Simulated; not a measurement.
# Li2Si2O5: properties at the relaxed cell, part 2 of 3

Aim: for Li2Si2O5, relax it again with other functionals.

DFT PBE, scalar-relativistic, plane waves, PAW. The steps go on from the part before. Steps at another level of theory say so in their titles or inputs.

**3. The cell under PBE+D3(BJ)**

input.yaml

```yaml
crystal:
  lattice:
    - [2.9381417236, -7.3840980905, 0.0]
    - [2.9381417236, 7.3840980905, 0.0]
    - [0.0, 0.0, 4.8429788588]
  atoms:
    - { symbol: Li, position: [0.9054736525, 0.7903360678, 0.5030034487] }
    - { symbol: Li, position: [0.0945263475, 0.2096639322, 0.5030034487] }
    - { symbol: Li, position: [0.2096639322, 0.0945263475, 0.0030034487] }
    - { symbol: Li, position: [0.7903360678, 0.9054736525, 0.0030034487] }
    - { symbol: Si, position: [0.4922887023, 0.1964529516, 0.5082273255] }
    - { symbol: Si, position: [0.5077112977, 0.8035470484, 0.5082273255] }
    - { symbol: Si, position: [0.8035470484, 0.5077112977, 0.0082273255] }
    - { symbol: Si, position: [0.1964529516, 0.4922887023, 0.0082273255] }
    - { symbol: O, position: [0.2400763786, 0.0970365735, 0.6011521932] }
    - { symbol: O, position: [0.7599236214, 0.9029634265, 0.6011521932] }
    - { symbol: O, position: [0.9029634265, 0.7599236214, 0.1011521932] }
    - { symbol: O, position: [0.0970365735, 0.2400763786, 0.1011521932] }
    - { symbol: O, position: [0.7297245878, 0.4555057844, 0.6742063485] }
    - { symbol: O, position: [0.2702754122, 0.5444942156, 0.6742063485] }
    - { symbol: O, position: [0.5444942156, 0.2702754122, 0.1742063485] }
    - { symbol: O, position: [0.4555057844, 0.7297245878, 0.1742063485] }
    - { symbol: O, position: [0.5, 0.0, 0.5646613679] }
    - { symbol: O, position: [0.0, 0.5, 0.0646613679] }
basis:
  ecutwfc: 420
kpoints:
  mp_grid: { grid: [4, 4, 6] }
hamiltonian:
  xc: pbe
  dispersion: d3bj
scf:
  occupations: { method: gaussian, width: 0.02 }
output:
  forces: true
  stress: true
  eigenvalues: true
relax:
  adjacent_minimum: "off"
  f_tol: 0.005
  max_steps: 50
  cell: { stress_tol: 0.05 }
```

Command:

```
> dft run input.yaml --threads 8 --pin off --max-ram 22528MiB --backend cpu --events-out ev --progress --plain --runs-dir out
```

The log of the run:

```text
Warning: RAYON_NUM_THREADS=8 ignored (pool sized by the plan → 8); use --threads N
Engine: dft, x86_64-unknown-linux-gnu
Pseudopotentials: kind: paw
Pseudopotential: Li, paw, valence charge 3, recommended cutoff 420 eV (normal), Li.paw
Pseudopotential: Si, paw, valence charge 4, recommended cutoff 420 eV (normal), Si.paw
Pseudopotential: O, paw, valence charge 6, recommended cutoff 420 eV (normal), O.paw
Functional definition: PBE
  parameter kappa = 0.804
  parameter beta = 0.06672455060314922
  exchange = pbe_x(kappa = kappa, mu = beta*pi^2/3)
  correlation = pbe_c(beta = beta)
Crystal: 18 atoms, lattice volume = 210.142 Å³
Basis set: ecut = 420 eV, 4097 PW (Γ), exchange–correlation on 108×108×72 points (8 copies of the dense FFT grid, shifted against one another)
Bands: 62, of which v1, the nominal top of the filled ones, is band 44 counted from 1 (43 counted from 0)
Symmetry: 4 space group operations
Space group: Ccc2 (ITA 37), of the structure as read, at distance tolerance 5.9e-5 Å
k-points: 28 of 96 (time reversal used)
Non-local potential: Li, projectors of the file, l = 0: 3, l = 1: 2, l = 2: 1
Non-local potential: Si, projectors of the file, l = 0: 2, l = 1: 2, l = 2: 2
Non-local potential: O, projectors of the file, l = 0: 2, l = 1: 2, l = 2: 1
PAW form: soft (Blöchl's): semilocal exchange-correlation on the pseudo side does not see the compensation charge
PAW one-centre angular grid: Li, 110 points (default); XC on 64 Gauss nodes
PAW one-centre angular grid: Si, 110 points (default); XC on 64 Gauss nodes
PAW one-centre angular grid: O, 110 points (default); XC on 64 Gauss nodes
Initial density: superposition of atomic densities (neutral atoms: chi_scale 0, normalization atom), corrected by the library's trained network
Initial wavefunctions: pseudopotential atomic-orbital guess
Functional: x = pbe(κ = 0.804, μ = 0.2195149727645171), c = pbe(β = 0.06672455060314922)
SCF iter   1: F=—  HF=-9061.745795 eV  |F-HF|=—  |Δ(HF+E_count)|=         —  Δρ=1.44e-3  dr2=4.01e-3  ethr=1.77e-3  ⟨swp⟩=6.3  Hψ=7965  notcnv=0  defer=121
preconditioner: auto → Resta (q_TF=auto, 2.360 Å⁻¹)  ε∞=3.0  [insulator: Δε(μ)=5.189 eV  Ē_g=16.237 eV  σ=0.020 eV  W_gap=1.00  n_scr=44 (ndim 8)  ℏωp=22.9 eV  f_vac=0.118  D(μ)=0.00/eV (n_scr^D=0)  ε∞_Penn≈3.0]
SCF iter   2: F=—  HF=-9061.749430 eV  |F-HF|=—  |Δ(HF+E_count)|=   3.64e-3  Δρ=8.81e-4  dr2=8.82e-4  ethr=4.55e-6  ⟨swp⟩=2.3  Hψ=3308  notcnv=0  defer=338
SCF iter   3: F=—  HF=-9061.750008 eV  |F-HF|=—  |Δ(HF+E_count)|=   5.78e-4  Δρ=3.71e-4  dr2=2.42e-4  ethr=1.00e-6  ⟨swp⟩=2.0  Hψ=2228  notcnv=0  defer=338
SCF iter   4: F=—  HF=-9061.750283 eV  |F-HF|=—  |Δ(HF+E_count)|=   2.75e-4  Δρ=8.47e-5  dr2=1.43e-5  ethr=2.74e-7  ⟨swp⟩=2.0  Hψ=2330  notcnv=0  defer=338
SCF iter   5: F=—  HF=-9061.749971 eV  |F-HF|=—  |Δ(HF+E_count)|=   3.12e-4  Δρ=3.97e-5  dr2=3.40e-6  ethr=1.63e-8  ⟨swp⟩=2.0  Hψ=2630  notcnv=0  defer=338
SCF iter   6: F=—  HF=-9061.749973 eV  |F-HF|=—  |Δ(HF+E_count)|=   2.11e-6  Δρ=2.90e-5  dr2=1.30e-6  ethr=3.86e-9  ⟨swp⟩=2.0  Hψ=2480  notcnv=0  defer=338
SCF iter   7: F=-9061.749973 eV  HF=-9061.749973 eV  |F-HF|=5.26e-8  |Δ(HF+E_count)|=   3.81e-8  Δρ=4.24e-6  dr2=4.15e-8  ethr=1.14e-10  ⟨swp⟩=12.9  Hψ=10161  notcnv=0
SCF 1 converged in 7 iterations: F = -9061.749973 eV  dr2 = 4.15e-8
relax step   1: F+E_penalty+E_count = -9061.74997346 eV  Δ(F+E_penalty+E_count) = +0.000e0 eV  max|allowed force component| = 6.914e-3 eV/Å  Δτ_max = 0.0000 Å  P = -2.323 GPa  Ω = 210.142 Å³  (7 SCF iters, dr2 threshold 1.00e-7 eV, accepted)
Crystal: 18 atoms, lattice volume = 207.686 Å³
Basis set: ecut = 420 eV, 4073 PW (Γ), exchange–correlation on 108×108×72 points (8 copies of the dense FFT grid, shifted against one another)
Initial density: handed on by an earlier stage of this run
Initial wavefunctions: those handed on with the density
iter 1 solved again at ethr=1.44e-5 eV; its pass at ethr=3.10e-3 eV (dr2=1.27e-2 eV) is discarded
SCF iter   1: F=—  HF=-9061.790322 eV  |F-HF|=—  |Δ(HF+E_count)|=         —  Δρ=2.07e-3  dr2=1.14e-2  ethr=1.44e-5  ⟨swp⟩=4.5  Hψ=6939  notcnv=0
preconditioner: auto → Resta (q_TF=auto, 2.364 Å⁻¹)  ε∞=3.0  [insulator: Δε(μ)=5.288 eV  Ē_g=16.325 eV  σ=0.020 eV  W_gap=1.00  n_scr=44 (ndim 8)  ℏωp=23.0 eV  f_vac=0.112  D(μ)=0.00/eV (n_scr^D=0)  ε∞_Penn≈3.0]
SCF iter   2: F=—  HF=-9061.787478 eV  |F-HF|=—  |Δ(HF+E_count)|=   2.84e-3  Δρ=8.87e-4  dr2=1.47e-3  ethr=1.30e-5  ⟨swp⟩=2.8  Hψ=3032  notcnv=0
SCF iter   3: F=—  HF=-9061.786846 eV  |F-HF|=—  |Δ(HF+E_count)|=   6.31e-4  Δρ=3.55e-4  dr2=4.20e-4  ethr=1.67e-6  ⟨swp⟩=2.5  Hψ=2494  notcnv=0
SCF iter   4: F=—  HF=-9061.786790 eV  |F-HF|=—  |Δ(HF+E_count)|=   5.62e-5  Δρ=1.19e-4  dr2=3.41e-5  ethr=4.78e-7  ⟨swp⟩=2.3  Hψ=2427  notcnv=0
SCF iter   5: F=—  HF=-9061.786795 eV  |F-HF|=—  |Δ(HF+E_count)|=   5.00e-6  Δρ=5.60e-5  dr2=7.14e-6  ethr=3.88e-8  ⟨swp⟩=2.0  Hψ=2569  notcnv=0
SCF iter   6: F=-9061.786799 eV  HF=-9061.786799 eV  |F-HF|=4.87e-7  |Δ(HF+E_count)|=   3.53e-6  Δρ=1.15e-5  dr2=2.37e-7  ethr=2.05e-9  ⟨swp⟩=9.0  Hψ=8693  notcnv=0
SCF 2 converged in 6 iterations: F = -9061.786799 eV  dr2 = 2.37e-7
relax step   2: F+E_penalty+E_count = -9061.78679912 eV  Δ(F+E_penalty+E_count) = -3.683e-2 eV  max|allowed force component| = 3.947e-2 eV/Å  Δτ_max = 0.0083 Å  P = -1.246 GPa  Ω = 207.686 Å³  energy of the carried Pulay correction = +8.491e-3 eV  (6 SCF iters, dr2 threshold 1.80e-6 eV, accepted)
Crystal: 18 atoms, lattice volume = 204.364 Å³
Basis set: ecut = 420 eV, 3993 PW (Γ), exchange–correlation on 108×108×72 points (8 copies of the dense FFT grid, shifted against one another)
iter 1 solved again at ethr=2.67e-5 eV; its pass at ethr=3.10e-3 eV (dr2=2.35e-2 eV) is discarded
SCF iter   1: F=—  HF=-9061.820577 eV  |F-HF|=—  |Δ(HF+E_count)|=         —  Δρ=3.00e-3  dr2=2.40e-2  ethr=2.67e-5  ⟨swp⟩=4.1  Hψ=7592  notcnv=0
preconditioner: auto → Resta (q_TF=auto, 2.371 Å⁻¹)  ε∞=3.0  [insulator: Δε(μ)=5.370 eV  Ē_g=16.424 eV  σ=0.020 eV  W_gap=1.00  n_scr=44 (ndim 8)  ℏωp=23.2 eV  f_vac=0.108  D(μ)=0.00/eV (n_scr^D=0)  ε∞_Penn≈3.0]
SCF iter   2: F=—  HF=-9061.814632 eV  |F-HF|=—  |Δ(HF+E_count)|=   5.94e-3  Δρ=1.32e-3  dr2=3.18e-3  ethr=2.67e-5  ⟨swp⟩=3.6  Hψ=3071  notcnv=0
SCF iter   3: F=—  HF=-9061.813943 eV  |F-HF|=—  |Δ(HF+E_count)|=   6.89e-4  Δρ=5.30e-4  dr2=8.78e-4  ethr=3.61e-6  ⟨swp⟩=2.2  Hψ=2418  notcnv=0
SCF iter   4: F=—  HF=-9061.813503 eV  |F-HF|=—  |Δ(HF+E_count)|=   4.40e-4  Δρ=1.60e-4  dr2=6.04e-5  ethr=9.97e-7  ⟨swp⟩=2.4  Hψ=2526  notcnv=0
SCF iter   5: F=—  HF=-9061.813517 eV  |F-HF|=—  |Δ(HF+E_count)|=   1.40e-5  Δρ=8.17e-5  dr2=1.34e-5  ethr=6.86e-8  ⟨swp⟩=2.0  Hψ=2559  notcnv=0
SCF iter   6: F=-9061.813523 eV  HF=-9061.813522 eV  |F-HF|=9.34e-7  |Δ(HF+E_count)|=   4.93e-6  Δρ=1.81e-5  dr2=5.51e-7  ethr=2.05e-9  ⟨swp⟩=8.6  Hψ=9583  notcnv=0
SCF 3 converged in 6 iterations: F = -9061.813523 eV  dr2 = 5.51e-7
relax step   3: F+E_penalty+E_count = -9061.81352308 eV  Δ(F+E_penalty+E_count) = -2.672e-2 eV  max|allowed force component| = 5.546e-2 eV/Å  Δτ_max = 0.0167 Å  P = +0.182 GPa  Ω = 204.364 Å³  energy of the carried Pulay correction = +2.014e-2 eV  (6 SCF iters, dr2 threshold 1.80e-6 eV, accepted)
[... 12 lines left out ...]
relax step   4: F+E_penalty+E_count = -9061.81203953 eV  Δ(F+E_penalty+E_count) = +1.484e-3 eV  max|allowed force component| = 1.293e-1 eV/Å  Δτ_max = 0.0333 Å  P = -0.250 GPa  Ω = 203.760 Å³  energy of the carried Pulay correction = +2.228e-2 eV  (7 SCF iters, dr2 threshold 1.92e-7 eV, rejected (line search))
[... 15 lines left out ...]
relax step   5: F+E_penalty+E_count = -9061.81672390 eV  Δ(F+E_penalty+E_count) = -3.201e-3 eV  max|allowed force component| = 8.029e-3 eV/Å  Δτ_max = 0.0146 Å  P = +0.010 GPa  Ω = 204.090 Å³  energy of the carried Pulay correction = +2.111e-2 eV  (9 SCF iters, accepted)
[... 11 lines left out ...]
relax step   6: F+E_penalty+E_count = -9061.81681143 eV  Δ(F+E_penalty+E_count) = -8.753e-5 eV  max|allowed force component| = 4.052e-3 eV/Å  Δτ_max = 0.0017 Å  P = -0.003 GPa  Ω = 204.075 Å³  energy of the carried Pulay correction = +2.116e-2 eV  (7 SCF iters, dr2 threshold 4.03e-9 eV, accepted)
[... 10 lines left out ...]
relax step   7: F+E_penalty+E_count = -9061.79893881 eV  Δ(F+E_penalty+E_count) = +1.787e-2 eV  max|allowed force component| = 4.260e-3 eV/Å  Δτ_max = 0.0000 Å  P = -0.171 GPa  Ω = 204.075 Å³  stress off target by 1.82e-1 GPa  SCF on the basis re-selected at this cell (its energy is not comparable with the rows above)  (6 SCF iters)
[... 13 lines left out ...]
relax step   8: F+E_penalty+E_count = -9061.80059383 eV  Δ(F+E_penalty+E_count) = -1.655e-3 eV  max|allowed force component| = 1.751e-3 eV/Å  Δτ_max = 0.0026 Å  P = -0.006 GPa  Ω = 203.671 Å³  energy of the carried Pulay correction = +1.426e-3 eV  (6 SCF iters, dr2 threshold 8.31e-8 eV, accepted)
iter 1 solved again at ethr=3.45e-7 eV; its pass at ethr=3.10e-3 eV (dr2=3.04e-4 eV) is discarded
SCF iter   1: F=—  HF=-9061.799665 eV  |F-HF|=—  |Δ(HF+E_count)|=         —  Δρ=1.58e-5  dr2=8.43e-8  ethr=3.45e-7  ⟨swp⟩=5.1  Hψ=12948  notcnv=0  defer=1
eigensolver tolerance schedule: the retry pair's looser diagonalisation over-reported the residual by 3598.96 of it (diagonalisation noise at 0.67 of the residual, at the tolerance the schedule requests for it); recorded, not acted on — ethr = c·dr2/N_el stays at c = 1.0e-1
preconditioner: auto → Resta (q_TF=auto, 2.372 Å⁻¹)  ε∞=3.0  [insulator: Δε(μ)=5.328 eV  Ē_g=16.411 eV  σ=0.020 eV  W_gap=1.00  n_scr=44 (ndim 8)  ℏωp=23.3 eV  f_vac=0.109  D(μ)=0.00/eV (n_scr^D=0)  ε∞_Penn≈3.0]
SCF iter   2: F=—  HF=-9061.799300 eV  |F-HF|=—  |Δ(HF+E_count)|=   3.65e-4  Δρ=7.50e-6  dr2=2.51e-8  ethr=9.58e-11  ⟨swp⟩=3.0  Hψ=3816  notcnv=0  defer=1
SCF iter   3: F=—  HF=-9061.799300 eV  |F-HF|=—  |Δ(HF+E_count)|=   4.29e-8  Δρ=3.36e-6  dr2=4.92e-9  ethr=2.86e-11  ⟨swp⟩=2.4  Hψ=2608  notcnv=0  defer=1
SCF iter   4: F=—  HF=-9061.799300 eV  |F-HF|=—  |Δ(HF+E_count)|=   1.37e-8  Δρ=5.97e-7  dr2=6.18e-10  ethr=5.59e-12  ⟨swp⟩=2.0  Hψ=2674  notcnv=0  defer=1
SCF iter   5: F=-9061.799300 eV  HF=-9061.799300 eV  |F-HF|=1.07e-10  |Δ(HF+E_count)|=  2.00e-10  Δρ=2.45e-7  dr2=1.27e-10  ethr=1.00e-12  ⟨swp⟩=6.2  Hψ=6361  notcnv=0
SCF 9 converged in 5 iterations: F = -9061.799300 eV  dr2 = 1.27e-10
relax step   9: F+E_penalty+E_count = -9061.79930006 eV  Δ(F+E_penalty+E_count) = +1.294e-3 eV  max|allowed force component| = 1.760e-3 eV/Å  Δτ_max = 0.0000 Å  P = -0.013 GPa  Ω = 203.671 Å³  stress off target by 1.60e-2 GPa  SCF on the basis re-selected at this cell (its energy is not comparable with the rows above)  (5 SCF iters)
basis re-selected at this cell: Δ(F+E_penalty+E_count) = +1.294e-3 eV, ΔP = -0.007 GPa vs the last step (what re-selecting the basis moved, of the pressure what is left beyond the Pulay correction that the steps carried, after the strain that the cell walked since its last selection, with what the two solves' SCF thresholds leave and, on support functions, any second-order correction that the steps lacked; it is no measure of the basis error at this ecutwfc). This SCF's stress stands 1.60e-2 GPa from its target on what of the cell is left free (relax.cell.stress_tol is 5.00e-2 GPa) and its largest allowed force component is 1.76e-3 eV/Å (relax.f_tol is 5.00e-3 eV/Å): within both
SCF converged after 5 iterations
Free energy (F): -9061.799300 eV
Harris-Foulkes:  -9061.799300 eV  (|F-HF|=1.07e-10)
Internal energy: -9061.799300 eV  (E = F + TS)
E sigma→0 (E₀):  -9061.799300 eV
Fermi energy:    5.381552 eV
--- Per-component energies (eV) ---
  E_band       = -616.281298
  E_kinetic    = 2054.525893
  E_local      = -5181.024139  (includes V_loc(G=0)·N_el)
  E_nonlocal   = 444.604604
  E_hartree    = 1846.580110
  E_xc         = -1013.625519
  E_vxc        = -1199.857916  (∫ρ·V_xc dr)
  E_paw        = -3724.550032  (= ΣΔE_a)
  E_vpaw       = -427.715218  (= ΣTr[D̂ρ^β])
  E_aug_tail   = 0.025564  (compensation charges beyond the density's cutoff)
  E_ewald      = -3485.376714
  E_disp       = -2.959067  (pairwise vdW)
  E_smearing   = -0.000000  (= −TS)
  E_closure    = -0.000000  (closes the sum)
  Σ components = -9061.799300   (vs F -9061.799300, Δ=0.00e0)
--- Forces (eV/Å), atoms counted from 1 ---
  atom   1  Li     0.00092482    -0.00000005    -0.00003512
  atom   2  Li    -0.00092482     0.00000005    -0.00003512
  atom   3  Li    -0.00092482    -0.00000005    -0.00003512
  atom   4  Li     0.00092482     0.00000005    -0.00003512
  atom   5  Si    -0.00081885     0.00176028     0.00048920
  atom   6  Si     0.00081885    -0.00176028     0.00048920
  atom   7  Si     0.00081885     0.00176028     0.00048920
  atom   8  Si    -0.00081885    -0.00176028     0.00048920
  atom   9  O      0.00059506    -0.00076788    -0.00005574
  atom  10  O     -0.00059506     0.00076788    -0.00005574
  atom  11  O     -0.00059506    -0.00076788    -0.00005574
  atom  12  O      0.00059506     0.00076788    -0.00005574
  atom  13  O     -0.00031029    -0.00095007    -0.00036662
  atom  14  O      0.00031029     0.00095007    -0.00036662
  atom  15  O      0.00031029    -0.00095007    -0.00036662
  atom  16  O     -0.00031029     0.00095007    -0.00036662
  atom  17  O      0.00000000    -0.00000000    -0.00005576
  atom  18  O     -0.00000000     0.00000000    -0.00005576
  max |Σ_I F_I| component: 1.54e-5 eV/Å
--- Stress (GPa, compression-positive) ---
       -0.015999       0.000000      -0.000000
        0.000000      -0.006506      -0.000000
       -0.000000      -0.000000      -0.015942
  P = ⅓ Tr σ = -0.0128 GPa (-0.128 kbar)
--- Band table (eV; the first three rows and the last of 28) ---
  k-point 0: bands = ["-39.1070", "-39.0816", "-39.0598", "-39.0581", "-16.7272", "-16.2908", "-15.4740", "-15.0102", "-14.9880", "-14.9184", "-13.6087", "-13.5571", "-13.4557", "-13.4269", "-5.7588", "-4.8221", "-4.3408", "-3.0968", "-2.8659", "-2.7650", "-1.5398", "-1.3081", "-0.9032", "-0.8460", "-0.5667", "-0.0301", "0.0019", "0.0025", "0.1384", "0.3984", "0.8022", "0.9023", "0.9664", "1.1625", "1.4059", "1.4688", "1.8119", "1.8925", "1.9187", "1.9645", "2.3212", "2.3672", "2.3858", "2.6260", "8.0457", "10.7381", "11.6538", "11.6927", "11.7424", "12.1510", "12.2680", "12.5802", "12.7485", "12.8884", "12.9000", "12.9690", "13.3403", "13.9360", "14.4270", "14.5404", "14.5447", "14.8497"]
  k-point 1: bands = ["-39.1053", "-39.0833", "-39.0596", "-39.0582", "-16.6552", "-16.2173", "-15.5729", "-15.0943", "-15.0026", "-14.9228", "-13.5933", "-13.5524", "-13.4649", "-13.4378", "-5.6676", "-4.6658", "-4.4513", "-3.0272", "-2.9874", "-2.7428", "-1.5054", "-1.1814", "-0.8652", "-0.8618", "-0.5825", "-0.1519", "-0.0666", "0.0503", "0.1410", "0.4118", "0.8770", "0.9046", "0.9287", "1.1019", "1.3431", "1.4435", "1.7994", "1.8817", "1.9071", "1.9630", "2.3245", "2.3268", "2.4519", "2.6477", "8.3771", "10.7276", "11.5187", "11.6577", "11.6993", "11.9302", "12.2828", "12.3452", "12.4213", "12.7498", "13.0579", "13.3527", "13.3618", "13.9042", "14.2376", "14.4758", "14.6981", "14.9349"]
  k-point 2: bands = ["-39.1006", "-39.0880", "-39.0593", "-39.0584", "-16.4513", "-16.0087", "-15.8301", "-15.3661", "-14.9824", "-14.9361", "-13.5558", "-13.5382", "-13.4879", "-13.4679", "-5.4241", "-4.7353", "-4.2767", "-3.3864", "-2.7632", "-2.6820", "-1.3341", "-0.9519", "-0.8151", "-0.7614", "-0.5880", "-0.2886", "-0.2145", "-0.0588", "0.0179", "0.1270", "0.9195", "0.9505", "0.9560", "1.1387", "1.2682", "1.3601", "1.7410", "1.8835", "1.8996", "1.9066", "2.3555", "2.3666", "2.5935", "2.6896", "9.1943", "10.8682", "11.0890", "11.4653", "11.5003", "11.5764", "11.9565", "11.9876", "12.2061", "12.3651", "13.3026", "13.3067", "13.9630", "13.9727", "14.3426", "14.5571", "14.7830", "15.1803"]
  k-point 27: bands = ["-39.0943", "-39.0943", "-39.0589", "-39.0589", "-16.1437", "-16.1437", "-15.7178", "-15.7178", "-14.9547", "-14.9547", "-13.5937", "-13.5937", "-13.4256", "-13.4256", "-5.1536", "-5.1536", "-3.7412", "-3.7412", "-2.6694", "-2.6694", "-0.8966", "-0.8966", "-0.8962", "-0.8962", "-0.4444", "-0.4444", "-0.2088", "-0.2088", "0.3908", "0.3908", "0.4338", "0.4338", "0.9392", "0.9392", "1.3684", "1.3684", "1.7350", "1.7350", "1.9405", "1.9405", "2.5693", "2.5693", "2.5989", "2.5989", "10.4423", "10.4423", "10.8350", "10.8350", "11.7774", "11.7774", "11.8044", "11.8044", "12.1852", "12.1852", "13.1516", "13.1516", "13.7848", "13.7848", "14.1270", "14.1270", "15.3821", "15.3821"]
--- Relaxed structure (7 steps of the walk, 6 accepted, 2 SCFs on fresh bases) ---
  F+E_penalty+E_count = -9061.79930006 eV   max|allowed force component| = 1.760e-3 eV/Å   (the final SCF, on the basis selected at the relaxed cell)
  cell:  # Å, volume = 203.6712 Å³
    - [2.9004121691408025, -7.331699243248116, 3.915811296275556e-18]
    - [2.9004121691408025, 7.331699243248116, 3.915811296275548e-18]
    - [6.454484877494804e-18, -2.5902124177197214e-33, 4.78889533245857]
  atoms:
    - { symbol: Li, position: [0.9049618635369414, 0.7901803044548346, 0.5046823625996368] }
    - { symbol: Li, position: [0.09503813646305882, 0.20981969554516572, 0.5046823625996368] }
    - { symbol: Li, position: [0.20981969554516572, 0.09503813646305882, 0.004682362599636758] }
    - { symbol: Li, position: [0.7901803044548346, 0.9049618635369414, 0.004682362599636757] }
    - { symbol: Si, position: [0.49164652319766833, 0.1962683085242669, 0.5070761050201603] }
    - { symbol: Si, position: [0.5083534768023317, 0.8037316914757331, 0.5070761050201603] }
    - { symbol: Si, position: [0.8037316914757331, 0.5083534768023317, 0.0070761050201602425] }
    - { symbol: Si, position: [0.1962683085242669, 0.49164652319766833, 0.007076105020160241] }
    - { symbol: O, position: [0.23913120686308456, 0.09779154175911761, 0.603660137048335] }
    - { symbol: O, position: [0.7608687931369156, 0.9022084582408825, 0.603660137048335] }
    - { symbol: O, position: [0.9022084582408825, 0.7608687931369156, 0.10366013704833492] }
    - { symbol: O, position: [0.09779154175911761, 0.23913120686308456, 0.10366013704833492] }
    - { symbol: O, position: [0.7348769459329332, 0.460293474941075, 0.6686643373374505] }
    - { symbol: O, position: [0.2651230540670668, 0.5397065250589251, 0.6686643373374505] }
    - { symbol: O, position: [0.5397065250589251, 0.2651230540670668, 0.1686643373374504] }
    - { symbol: O, position: [0.460293474941075, 0.7348769459329332, 0.1686643373374504] }
    - { symbol: O, position: [0.5, -6.338673178824526e-19, 0.5696741156888354] }
    - { symbol: O, position: [-7.752527913983179e-20, 0.5, 0.06967411568883536] }
```

Run time: 36 s. Hardware: 8 threads of Intel Xeon Platinum 8488C (Sapphire Rapids), shared host; peak memory 1.1 GiB.

Step by step:

| step | energy from step 1 (eV/cell) | largest force component (eV/Å) | pressure (GPa) | volume (Å³) |
| --- | --- | --- | --- | --- |
| 1 | 0.0000 | 0.0069 | -2.32 | 210.14 |
| 2 | -0.0368 | 0.0395 | -1.25 | 207.69 |
| 3 | -0.0636 | 0.0555 | 0.18 | 204.36 |
| 4 | -0.0621 | 0.1293 | -0.25 | 203.76 |
| 5 | -0.0668 | 0.0080 | 0.01 | 204.09 |
| 6 | -0.0668 | 0.0041 | 0.00 | 204.07 |
| 7 | -0.0490 | 0.0043 | -0.17 | 204.07 |
| 8 | -0.0506 | 0.0018 | -0.01 | 203.67 |
| 9 | -0.0493 | 0.0018 | -0.01 | 203.67 |

Step 1 is the start. Steps 7, 9 each repeat the geometry before them on a plane-wave basis chosen anew, so the energy can jump there without any move. Step 4 was tried and not accepted.

Lengths and angles in the start's conventional setting:

|  | before | after | change |
| --- | --- | --- | --- |
| a (Å) | 5.876 | 5.801 | -1.3 % |
| b (Å) | 14.768 | 14.663 | -0.7 % |
| c (Å) | 4.843 | 4.789 | -1.1 % |
| volume (Å³/atom) | 11.67 | 11.32 | -3.1 % |
| shortest distance (Å) | 1.595 | 1.589 | -0.3 % |
| space group (0.01 Å) | Ccc2 | Ccc2 | same |

The run keeps the 4 symmetry operations of the start, so it could not have lowered the symmetry.

(Continued in part 3 of 3.)
